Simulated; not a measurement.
WO3: relaxation of cell and atoms with BLYP+D3(BJ)

Crystal: WO3.

```
CELL_PARAMETERS angstrom
3.80620 0.00000 0.00000
0.00000 3.80620 0.00000
0.00000 0.00000 3.80620
ATOMIC_POSITIONS crystal
W 0.00000 0.00000 0.00000
O 0.50000 0.00000 0.00000
O 0.00000 0.50000 0.00000
O 0.00000 0.00000 0.50000
```

The cell comes from a database or a generator and needn't be the stable form of this composition.

* Program: an electronic-structure code
* Task: relaxation of cell and atoms
* Functional: BLYP
* Dispersion: D3(BJ)
* Potentials or basis: built-in PAW
* Cutoff: 420 eV (not typed: the program's choice for these potentials)
* k mesh: 7 × 7 × 7
* Occupations: fermi-dirac, width 0.05 eV
* Spin: no spin polarisation

The relaxed volume is 14.04 Å³/atom and the relaxed cell is a = 3.830 Å, b = 3.830 Å, c = 3.830 Å, α = 90.00°, β = 90.00°, γ = 90.00°. The space group after relaxing (to 0.05 Å) is Pm-3m (No. 221), the energy gained by relaxing is 3.5 meV/atom and the ionic steps are 6. The pressure after relaxing is 0.0 GPa and the band gap on the k mesh is 0.72 eV, indirect (least direct gap 1.69 eV).

Step by step:
```
step  energy change (eV)  largest force (eV/Å)  volume (Å³)
   1              0.0000                0.0000        55.14
   2             -0.0082                0.0000        56.19
   3             -0.0086                0.0000        56.13
   4             -0.0136                0.0000        56.13
   5             -0.0134                0.0000        56.16
   6             -0.0139                0.0000        56.16
```

Final structure:
```
W O
1.0
     3.82951    0.00000    0.00000
     0.00000    3.82951    0.00000
     0.00000    0.00000    3.82951
W O
1 3
Direct
  0.00000 0.00000 0.00000
  0.50000 0.00000 0.00000
  0.00000 0.50000 0.00000
  0.00000 0.00000 0.50000
```

Levels at points of the mesh, in eV from the valence-band top:
```csv
k point,band 14,band 15,band 16,band 17,band 18,band 19
"(0.00, 0.00, 0.00)",-0.97,-0.97,-0.97,0.72,0.72,0.72
```

It took 10 s on 2 threads of Intel(R) Xeon(R) Processor @ 2.50GHz (Skylake/Cascade Lake), with other jobs on the host, peak memory 0.35 GiB.

Caveat: odd divisions of the mesh miss points on the zone boundary, where band edges often lie, so the gap on the mesh can be too wide; the plane-wave basis is chosen anew once the cell has moved, so the energies of steps on either side of that aren't comparable; the pressure holds a Pulay correction of +0.8 GPa for the finite cutoff; spin-orbit coupling is left out, which moves the levels of the heavy elements; the PAW data sets come from PBE, with cores solved anew for the run's functional, which leaves a small shift of forces and pressure. A k mesh can miss the band edges.
